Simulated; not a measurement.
**SnO2: the effect of functional**

Crystal: SnO2.

```
Sn O
1.0
     1.58408    0.91457    4.70259
    -1.58408    0.91457    4.70259
     0.00000   -1.82914    4.70259
Sn O
1 2
Direct
  0.50000 0.50000 0.50000
  0.76283 0.76283 0.76283
  0.23717 0.23717 0.23717
```

Measurements of this composition are mostly on another form, of space group No. 136.

The cell isn't the ideal one: volume scaled by 0.94.

Alike in all runs:

| Quantity | Value |
| --- | --- |
| Program | unnamed code |
| Task | single point |
| Potentials or basis | all-electron LAPW, scalar-relativistic |
| Cutoff | 369 eV (chosen from the basis error) |
| Basis error allowed | 0.002 eV/atom |
| k mesh | 10 × 10 × 10 |
| Occupations | fermi-dirac, width 0.05 eV |
| Spin | no spin polarisation |

```csv
functional,gap on the mesh (eV),pressure (GPa)
LDA,?,?
PBEsol,2.28,4.3
r2SCAN,2.90,2.6
```

**Question.** What does the run with functional LDA give?

**Answer.** gap on the mesh 2.19 eV; pressure -0.1 GPa.

Caveats: spin-orbit coupling is left out, which moves the levels of the heavy elements.

A k mesh can miss the band edges.

Wall-clock times with 3 atoms in the input: r2SCAN single point, 29 s; PBEsol single point, 30 s; LDA single point, 32 s. They ran on 2 threads of Intel Xeon at 2.7 GHz. This isn't a like-for-like benchmark. The hosts were shared, and the program was a development build.
